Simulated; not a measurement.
**Calculated ¹⁷O NMR of the central transition for CaTi2O5**

Cell: a computed structure from the Materials Project (it need not be an observed phase), taken as it stands.

Space group Cmcm (No. 63); a = 3.8154, b = 11.1004, c = 11.5055 Å.

```csv
site,Wyckoff,site symmetry,x,y,z
Ca,4c,m2m,0.5000,0.4015,0.7500
Ti,8f,m..,0.5000,0.7049,0.5969
O7,4c,m2m,0.5000,0.2145,0.2500
O9,8f,m..,0.5000,0.7411,0.0757
O13,8f,m..,0.5000,0.5544,0.6208
```

One atom of each set is listed; the run and its k-mesh use a cell of 16 atoms with edges of 5.87, 5.87, 11.51 Å.

Method: Kohn–Sham DFT, r2SCAN, plane waves and PAW, scalar-relativistic, 500 eV cutoff, Γ-centred 6×6×2 k-points, Fermi–Dirac smearing 0.02 eV.

¹⁷O has I = 5/2 and Q = -25.58 mb (Pyykkö 2018); at 7.05 T its Larmor frequency is ν₀ = 40.7 MHz. Only the quadrupole interaction is simulated: positions count from each site's isotropic chemical shift, and J coupling is left out, as are shift anisotropy and dipolar coupling, which fast spinning averages.

Q: Give C_Q, η, the quadrupolar product P_Q = |C_Q|(1 + η²/3)^½, the second-order isotropic shift and the breadth of the pattern (fast magic-angle spinning) for each O site.

A: 

```tsv
site	first shell	C_Q (MHz)	η	P_Q (MHz)	δ_QIS (ppm)	breadth (kHz)
O7	2 Ti at 1.98 Å, 2 Ca at 2.30 Å	-1.48	0.60	1.57	-8.92	0.841
O9	3 Ti at 2.01–2.03 Å; also 1 Ca at 2.55 Å	1.50	0.84	1.67	-10.0	0.922
O13	1 Ti at 1.69 Å; also 1 Ca at 2.26 Å	-0.571	0.77	0.625	-1.41	0.131
```

δ_QIS = −(ν_Q²/30ν₀²)[I(I+1) − 3/4](1 + η²/3) × 10⁶ ppm with ν_Q = 3|C_Q|/[2I(2I−1)]; it falls as 1/B₀² in ppm, and the breadth as 1/B₀ in kHz.

At this cell the principal stresses reach 6 GPa in size with r2SCAN, which can matter for small gradients. The largest force is 0.8 eV/Å, so the atoms aren't at the calculated equilibrium and relaxing them would move these values.

Cost: the run behind this (16 atoms in its input) took 3.2 min (wall time) on one thread of Arm Neoverse N1. Launch command: `dft run input.yaml --threads 1 --pin off --max-ram 2560MiB --backend cpu --events-out ev --progress --plain --runs-dir out`. The host was shared, so the time is rough. The program was a development build.
